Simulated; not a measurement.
ZrO2: a ladder of calculations

Cell of run 1: a COD entry.

Space group P2_1/c (No. 14); a = 5.1690, b = 5.2320, c = 5.3410 Å, β = 99.25°.

```
site  Wyckoff  site symmetry       x       y       z
  Zr       4e              1  0.2758  0.0404  0.2089
  O5       4e              1  0.0690  0.3420  0.3450
  O9       4e              1  0.4510  0.7580  0.4790
```

One atom of each set is listed.

Relaxed positions (PBE, cell held):

Zr (0.2761, 0.0427, 0.2100)
O5 (0.0686, 0.3330, 0.3442)
O9 (0.4495, 0.7576, 0.4772)

All runs are DFT with the program (plane waves and PAW, scalar-relativistic unless spin–orbit coupling is named, Γ-centred meshes, Fermi–Dirac smearing where given) in this cell.

Run 1: PBE, gradients read without the response of the cores, atoms as given; 420 eV, 5×5×5 k-points, smearing 0.02 eV.
Run 2: PBE, gradients read without the response of the cores, atoms relaxed; 420 eV, 5×5×5 k-points, smearing 0.02 eV.
Run 3: r2SCAN, gradients read without the response of the cores, at the relaxed atoms; 500 eV, 5×5×5 k-points, smearing 0.02 eV.

```csv
run,Zr V_zz (η),O5 V_zz (η),O9 V_zz (η)
1,6.29 (0.45),1.08 (0.65),1.23 (0.73)
2,5.46 (0.07),1.15 (0.75),1.13 (0.77)
3,?,?,?
```

V_zz in 10²¹ V/m².

Question: Estimate the row of run 3.

Answer: Zr: 5.48 (0.07); O5: 1.12 (0.77); O9: 1.17 (0.79). It lies nearest to run 2, from whose tensors on these sites it differs by 0.09 at most (largest principal value of the difference, on O9). Taken one at a time, the positions of the atoms (as given or relaxed) move the tensors on these sites by up to 2.24 (largest principal value of the change, on Zr), the functional (r2SCAN with its higher cutoff) by 0.09 (O9).

Without spin–orbit coupling (the program notes it for Zr) the gradients can shift by some per cent, and by up to a factor of two, as the program warns. In run 1 the atoms aren't at the calculated equilibrium (largest force 0.66 eV/Å).

Time and hardware: 3 timed runs behind this (inputs of 12 atoms) took 12 to 40 s of wall time each, on one thread of Intel Xeon 6975P-C (Granite Rapids). Launch command: `dft run input.yaml --threads 1 --pin off --max-ram 3072MiB --backend cpu --events-out ev --progress --plain --runs-dir out`. The hosts were shared, so the times are rough. The program was a development build.
